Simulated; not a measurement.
# A vibration from a frozen displacement in TaRu

Computed with DFT r2SCAN, scalar-relativistic, plane waves, PAW. The runs took a 500 eV cutoff, a Γ-centred 16×16×14 mesh and Gaussian smearing (0.15 eV). Spin–orbit coupling is left out, which matters for the heavy elements here. No spin polarisation. Energies are free energies at this smearing, counted from the undisturbed cell; pressure is positive in compression.

The starting cell (as given, not relaxed at this level; it stands at -1.3 GPa, and it needn't be the usual structure):

```xyz
2
Lattice="3.0530 0.0000 0.0000 0.0000 3.0530 0.0000 0.0000 0.0000 3.3890" Properties=species:S:1:pos:R:3 pbc="T T T"
Ta    1.5265    1.5265    1.6945
Ru    0.0000    0.0000    0.0000
```

Every Ru atom is moved by x along the Cartesian unit vector (0.577, 0.577, 0.577); the cell and all other atoms stay fixed. The cell's volume is 31.59 Å³; the moved atoms weigh 101.070 u together and the others 180.948 u. Some rows repeat others by symmetry and weren't run.

| x (Å) | ΔE (meV/cell) | total force on the moved atoms along the move (eV/Å) | pressure (GPa) |
| --- | --- | --- | --- |
| -0.1000 | 26.70 | 0.5408 | -0.4901 |
| -0.0875 | 20.38 | 0.4704 | -0.6696 |
| -0.0750 | 14.94 | 0.4010 | -0.8247 |
| -0.0500 | 6.62 | 0.2653 | -1.0624 |
| -0.0250 | 1.65 | 0.1322 | -1.2052 |
| 0.0000 | 0.00 | 0.0000 | -1.2527 |
| 0.0250 | 1.65 | -0.1322 | -1.2052 |
| 0.0500 | 6.62 | -0.2653 | -1.0624 |
| 0.0750 | 14.94 | -0.4010 | -0.8247 |
| 0.0875 | 20.38 | -0.4704 | -0.6696 |
| 0.1000 | 26.70 | -0.5408 | -0.4901 |

Problem. What frequency belongs to this motion?

Solution. The force constant is k = −dF/dx = 5.289 eV/Å², from the parabola through x = -0.0250, 0 and 0.0250. In every cell the moved atoms swing against the rest, so the mass is μ = m₁m₂/(m₁ + m₂) = 64.848 u, and ν̃ = 521.5 cm⁻¹ × √(|k|/μ) = 149 cm⁻¹, at this cell's pressure of -1.3 GPa. The pattern needn't be a normal mode: ν̃² is then a weighted mean of the squared nonzero frequencies at the zone centre of this cell, so it lies between the lowest and the highest of them.

Problem. How far does the harmonic law reach?

Solution. At x = -0.100 Å, kx²/2 = 26.44 meV against the computed 26.70 meV (+1.0 %): the well is still close to harmonic there.

Problem. The pressure changes with x². What does that say about the frequency under compression?

Solution. With E = k(V)x²/2, k ∝ V^(−2γ) and x scaling with the cell as V^(1/3), P − P0 = −∂E/∂V = (2γ − 2/3) ΔE/V. At x = 0.0500 Å, V(P − P0) = 31.59 × 0.19037 / 160.2 eV = 37.53 meV and ΔE = 6.62 meV, so γ = 1/3 + V(P − P0)/(2ΔE) = 3.17. This is the Grüneisen parameter of the motion under uniform scaling of the cell: shrinking the cell evenly by 1 % in volume raises the frequency by about 3.17 %.

In a metal these slopes depend on the k mesh and the smearing.

The restoring force shows that the tetragonally stretched CsCl-type cell resists sliding its Ru sublattice against Ta, with no sign of a double well along this line. The stiffness probably comes from Ta–Ru d–d bonding: with an average d filling near the middle of the band, mostly bonding states are occupied, and the move shortens some unlike-atom contacts while lengthening those opposite.

The nearly harmonic well and the marked volume dependence of the frequency don't conflict. Each Ru site is an inversion centre, so the cubic parts of the individual bond energies cancel in the displacement energy, leaving only a weak quartic hardening. Under uniform compression the same bond anharmonicity no longer cancels: all contacts shorten together and their force constants rise. The positive pressure change is thus the usual sign of steepening short-range repulsion.

A stable optical displacement doesn't establish that the tetragonal lattice is stable, since the martensitic distortions known in TaRu may involve shear or modes away from the zone centre.

Timing: 5 of the runs behind this (r2SCAN single point; inputs of 2 atoms) took 3.2 to 4.2 min of wall time each (median 3.4 min), on one thread of Intel Xeon at 2.5 GHz (Skylake/Cascade Lake). Launch command: `dft run input.yaml --threads 1 --pin off --max-ram 2560MiB --backend cpu --events-out ev --progress --plain --runs-dir out`. The hosts were shared, and the program was a development build.
